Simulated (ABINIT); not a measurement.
# TiPbO3 (Pm-3m) in ABINIT: equation of state

How stiff is TiPbO3 in PBE, and what volume does it want? The cell is scaled to several volumes.

All numbers are computed with ABINIT 10.8.3 (patched build); they aren't measurements. Logs are shortened: lines on timing, memory, paths and dates and some standing lists are left out, and cuts for length are marked. The log counts tension as positive stress, the text compression.

### Step 1. Starting point

It takes space group Pm-3m (No. 221, cubic). Conventional cell: a = 3.969 Å, b = 3.969 Å, c = 3.969 Å, α = 90.00°, β = 90.00°, γ = 90.00°. Around Pb (site symmetry m-3m) lie 12 O at 2.81 Å. Around Ti (site symmetry m-3m) lie 6 O at 1.98 Å. O (site symmetry 4/mmm) has 2 Ti at 1.98 Å as nearest neighbours.

Measurements of this composition are mostly on another form, of space group No. 99.

### Step 2. Equation of state, PBE

The input, run.abi:

```
# Datasets: one volume each
ndtset 7
getwfk -1
scalecart1 3*0.9795861087
scalecart2 3*0.9864848297
scalecart3 3*0.9932883884
scalecart4 3*1.0000000000
scalecart5 3*1.0066227096
scalecart6 3*1.0131594038
scalecart7 3*1.0196128224

# Pseudopotentials
pp_dirpath "./"
pseudos "Pb.GGA_PBE-JTH.xml, Ti.GGA_PBE-JTH.xml, O.GGA_PBE-JTH.xml"

# Structure
acell 3.969049 3.969049 3.969049 Angstrom
rprim
     1.0000000000     0.0000000000     0.0000000000
     0.0000000000     1.0000000000     0.0000000000
     0.0000000000     0.0000000000     1.0000000000
ntypat 3
znucl 82 22 8
natom 5
typat 1 2 3 3 3
xred
     0.0000000000     0.0000000000     0.0000000000
     0.5000000000     0.5000000000     0.5000000000
     0.0000000000     0.5000000000     0.5000000000
     0.5000000000     0.5000000000     0.0000000000
     0.5000000000     0.0000000000     0.5000000000

# Plane-wave basis
ecut 625.861884 eV
pawecutdg 45.0

# k points
kptopt 1
ngkpt 7 7 7
nshiftk 1
shiftk 0.0 0.0 0.0

# Exchange and correlation
ixc 11

# Bands and occupations
nband 27
occopt 3
tsmear 0.00183747

# SCF cycle
nstep 100
tolvrs 1.0e-9

# Output
iomode 3
prtwf 1
prtden 0
prteig 0
prtebands 0
enunit 1
```

Potentials or basis: JTH PAW PBE v2.0.

Launch:

```
> abinit run.abi > log 2>&1
```

run.abo:

```text
.Version 10.8.3 of ABINIT
 DATASET    1 : space group Pm -3 m (#221); Bravais cP (primitive cubic)
================================================================================
 Values of the parameters that define the memory need for DATASET  1.
     intxc =       0    ionmov =       0      iscf =      17    lmnmax =      18
     lnmax =       6     mgfft =      32  mpssoang =       3    mqgrid =    3001
     natom =       5  nloc_mem =       2    nspden =       1   nspinor =       1
    nsppol =       1      nsym =      48    n1xccc =       1    ntypat =       3
    occopt =       3   xclevel =       2
       mpw =        2109          nfft =       32768          nkpt =          20
 PAW method is used; the additional fine FFT grid is defined by:
   mgfftf=        48    nfftf =    110592
================================================================================
================================================================================
[... 71 lines left out ...]
 DATASET    7 : space group Pm -3 m (#221); Bravais cP (primitive cubic)
================================================================================
 Values of the parameters that define the memory need for DATASET  7.
     intxc =       0    ionmov =       0      iscf =      17    lmnmax =      18
     lnmax =       6     mgfft =      36  mpssoang =       3    mqgrid =    3001
     natom =       5  nloc_mem =       2    nspden =       1   nspinor =       1
    nsppol =       1      nsym =      48    n1xccc =       1    ntypat =       3
    occopt =       3   xclevel =       2
       mpw =        2369          nfft =       46656          nkpt =          20
 PAW method is used; the additional fine FFT grid is defined by:
   mgfftf=        48    nfftf =    110592
================================================================================
================================================================================

--------------------------------------------------------------------------------
------------- Echo of variables that govern the present computation ------------
--------------------------------------------------------------------------------
 -outvars: echo values of preprocessed input variables --------
            acell      7.5004155903E+00  7.5004155903E+00  7.5004155903E+00 Bohr
              amu      2.07200000E+02  4.78800000E+01  1.59994000E+01
             ecut      2.30000000E+01 Hartree
           enunit           1
           getwfk          -1
              ixc          11
           jdtset        1    2    3    4    5    6    7
         kptrlatt        7    0    0      0    7    0      0    0    7
          kptrlen1     5.14311205E+01
          kptrlen2     5.17933234E+01
          kptrlen3     5.21505300E+01
          kptrlen4     5.25029091E+01
          kptrlen5     5.28506207E+01
          kptrlen6     5.31938161E+01
          kptrlen7     5.35326394E+01
            natom           5
            nband          27
           ndtset           7
[... 179 lines left out ...]
 Pseudopotential format is: paw10
 basis_size (lnmax)=  6 (lmn_size= 18), orbitals=   0   0   1   1   2   2
 Spheres core radius: rc_sph= 2.30802695
 Shapefunction is BESSEL type: shapef(r,l)=aa(1,l)*jl(q(1,l)*r)+aa(2,l)*jl(q(2,l)*r)
 Radius for shape functions =  2.01037111
 Compensation charge density is not taken into account in XC energy/potential

- pspini: atom type   3  psp file is ./O.GGA_PBE-JTH.xml
 Pseudopotential format is: paw10
 basis_size (lnmax)=  4 (lmn_size=  8), orbitals=   0   0   1   1
 Spheres core radius: rc_sph= 1.41465230
 Shapefunction is SIN type: shapef(r)=[sin(pi*r/rshp)/(pi*r/rshp)]**2
 Radius for shape functions =  1.20231231
 Compensation charge density is not taken into account in XC energy/potential

   2.76391342E+03                                ecore*ucvol(ha*bohr**3)
--------------------------------------------------------------------------------

================================================================================

--- !BeginCycle
iteration_state: {dtset: 1, }
solver: {iscf: 17, nstep: 100, nline: 4, wfoptalg: 10, }
tolerances: {tolvrs: 1.00E-09, }
...
[... 1453 lines left out ...]
-Cartesian components of stress tensor (GPa)         [Pressure= -9.0993E+00 GPa]
- sigma(1 1)=  9.09927194E+00  sigma(3 2)=  0.00000000E+00
- sigma(2 2)=  9.09927194E+00  sigma(3 1)=  0.00000000E+00
- sigma(3 3)=  9.09927194E+00  sigma(2 1)=  0.00000000E+00

== END DATASET(S) ==============================================================
================================================================================

 -outvars: echo values of variables after computation  --------
            acell      7.5004155903E+00  7.5004155903E+00  7.5004155903E+00 Bohr
           etotal1    -1.6848380357E+02
           etotal2    -1.6848662062E+02
           etotal3    -1.6848820286E+02
           etotal4    -1.6848868444E+02
           etotal5    -1.6848817463E+02
           etotal6    -1.6848677418E+02
           etotal7    -1.6848458291E+02
            fcart1    -0.0000000000E+00 -0.0000000000E+00 -0.0000000000E+00
                      -0.0000000000E+00 -0.0000000000E+00 -0.0000000000E+00
                      -0.0000000000E+00 -0.0000000000E+00 -0.0000000000E+00
                      -0.0000000000E+00 -0.0000000000E+00 -0.0000000000E+00
                      -0.0000000000E+00 -0.0000000000E+00 -0.0000000000E+00
            fcart2    -0.0000000000E+00 -0.0000000000E+00 -0.0000000000E+00
                      -0.0000000000E+00 -0.0000000000E+00 -0.0000000000E+00
                      -0.0000000000E+00 -0.0000000000E+00 -0.0000000000E+00
                      -0.0000000000E+00 -0.0000000000E+00 -0.0000000000E+00
                      -0.0000000000E+00 -0.0000000000E+00 -0.0000000000E+00
[... 80 lines left out ...]
           xangst5     0.0000000000E+00  0.0000000000E+00  0.0000000000E+00
                       1.9976674295E+00  1.9976674295E+00  1.9976674295E+00
                       0.0000000000E+00  1.9976674295E+00  1.9976674295E+00
                       1.9976674295E+00  1.9976674295E+00  0.0000000000E+00
                       1.9976674295E+00  0.0000000000E+00  1.9976674295E+00
           xangst6     0.0000000000E+00  0.0000000000E+00  0.0000000000E+00
                       2.0106396592E+00  2.0106396592E+00  2.0106396592E+00
                       0.0000000000E+00  2.0106396592E+00  2.0106396592E+00
                       2.0106396592E+00  2.0106396592E+00  0.0000000000E+00
                       2.0106396592E+00  0.0000000000E+00  2.0106396592E+00
           xangst7     0.0000000000E+00  0.0000000000E+00  0.0000000000E+00
                       2.0234466266E+00  2.0234466266E+00  2.0234466266E+00
                       0.0000000000E+00  2.0234466266E+00  2.0234466266E+00
                       2.0234466266E+00  2.0234466266E+00  0.0000000000E+00
                       2.0234466266E+00  0.0000000000E+00  2.0234466266E+00
             xred      0.0000000000E+00  0.0000000000E+00  0.0000000000E+00
                       5.0000000000E-01  5.0000000000E-01  5.0000000000E-01
                       0.0000000000E+00  5.0000000000E-01  5.0000000000E-01
                       5.0000000000E-01  5.0000000000E-01  0.0000000000E+00
                       5.0000000000E-01  0.0000000000E+00  5.0000000000E-01
 Calculation completed.
```

Run time: 6.3 min. Hardware: 1 thread of Arm Neoverse V2, shared host; peak memory 0.18 GiB.

Results:

```
Equilibrium volume                      : 12.50 Å³/atom
Bulk modulus                            : 173 GPa
Pressure derivative of the bulk modulus : 4.5
```

Energy against volume, from the lowest point:
```tsv
volume (Å³/atom)	energy (meV/atom)
11.755	26.56
12.005	11.23
12.255	2.62
12.505	0.00
12.755	2.77
13.005	10.40
13.255	22.32
```

Caveat: pressures at fixed basis lie under the slope of the energies; the atomic spheres overlap. The run has no spin-orbit coupling, so splittings on Pb are missing.
